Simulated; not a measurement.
## Al₃Cu: equilibrium cell

Method: plane-wave DFT with PAW (420 eV, 500 eV for r²SCAN). Each run relaxes cell and atoms to zero pressure from this start:

```
Al Cu
1.0
     2.77841    0.00000    0.00000
     0.00000    2.77841    0.00000
     0.00000    0.00000    7.51340
Al Cu
3 1
Direct
  0.00000 0.00000 0.50000
  0.50000 0.50000 0.22612
  0.50000 0.50000 0.77388
  0.00000 0.00000 0.00000
```

| Item | Value |
| --- | --- |
| Γ-centred k-mesh | 16×16×6 |
| occupation rule | Gaussian smearing, 0.1 eV |
| spin treatment | unpolarised |

Lengths are those of the conventional cell, space group P4/mmm.

**Question.** Order by relaxed volume, smallest first.
A. r2SCAN
B. LDA
C. PBE
D. PBEsol

**Answer.** B (14.29 Å³/atom), A (14.60 Å³/atom), D (14.69 Å³/atom), C (15.08 Å³/atom).

```
functional a (Å) c (Å) volume (Å³/atom) gap on mesh (eV)
       LDA  2.755  7.530             14.29             metal
    PBEsol  2.780  7.603             14.69             metal
       PBE  2.803  7.676             15.08             metal
    r2SCAN  2.774  7.592             14.60             metal
```

Cost: 4 runs of about 4.2 core-minutes in all, on Oxide Virtual Turin-like Processor (Zen 5) (shared hosts).